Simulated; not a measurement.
**Response of ScPd$_{3}$ to small distortions**

```
Sc Pd
1.0
     3.96900    0.00000    0.00000
     0.00000    3.96900    0.00000
     0.00000    0.00000    3.96900
Sc Pd
1 3
Cartesian
  0.0000 0.0000 0.0000
  0.0000 1.9845 1.9845
  1.9845 0.0000 1.9845
  1.9845 1.9845 0.0000
```

Atom numbers follow the list: Sc1, Pd2, Pd3, Pd4.

The cell comes from COD entry 1523568, which wasn't checked; take it as a given geometry.

Spin polarisation is left out, and whether a magnetic state lies lower isn't shown here.

Method: DFT, PBEsol, all-electron PAW with datasets made for the crystal, scalar-relativistic.

The runs use a Γ-centred 8×8×8 k mesh, Fermi–Dirac smearing of 0.05 eV, cutoff 260 eV (chosen by the program for this cell), no spin polarisation.

The unchanged cell is at -3.29 GPa.

In a metal, stresses and small energies carry noise from the k mesh.

x, y and z are the Cartesian axes of the cell as listed; fractional coordinates follow a strain, and an engineering shear is twice the off-diagonal strain component.

Q: With this change (equal xy, yz and zx engineering shear strains of -2 %), what becomes of the energy and stress?

A: Energy change +5 meV/atom; stress change (xx, yy, zz, yz, xz, xy) 0.21, 0.21, 0.21, 1.76, 1.76, 1.76 GPa, compression positive.

Q: With this change (equal xy, yz and zx engineering shear strains of -1 %), what becomes of the energy and stress?

A: Energy change +1 meV/atom; stress change (xx, yy, zz, yz, xz, xy) 0.05, 0.05, 0.05, 0.89, 0.89, 0.89 GPa, compression positive.

Q: With this change (equal xy, yz and zx engineering shear strains of +1 %), what becomes of the energy and stress?

A: Energy change +1 meV/atom; stress change (xx, yy, zz, yz, xz, xy) 0.05, 0.05, 0.05, -0.90, -0.90, -0.90 GPa, compression positive.

Q: With this change (equal xy, yz and zx engineering shear strains of +2 %), what becomes of the energy and stress?

A: Energy change +5 meV/atom; stress change (xx, yy, zz, yz, xz, xy) 0.21, 0.21, 0.21, -1.80, -1.80, -1.80 GPa, compression positive.

Run times: 5 timed runs behind this (inputs of 4 atoms) took 21 to 48 s of wall time each (median 47 s), on one thread of Arm Neoverse V1 or Intel Xeon 6975P-C (Granite Rapids). Launch command: `dft run input.yaml --threads 1 --pin off --max-ram 4096MiB --backend cpu --events-out ev --progress --plain --runs-dir out`. The hosts were shared, so the times are rough. The program was a development build.
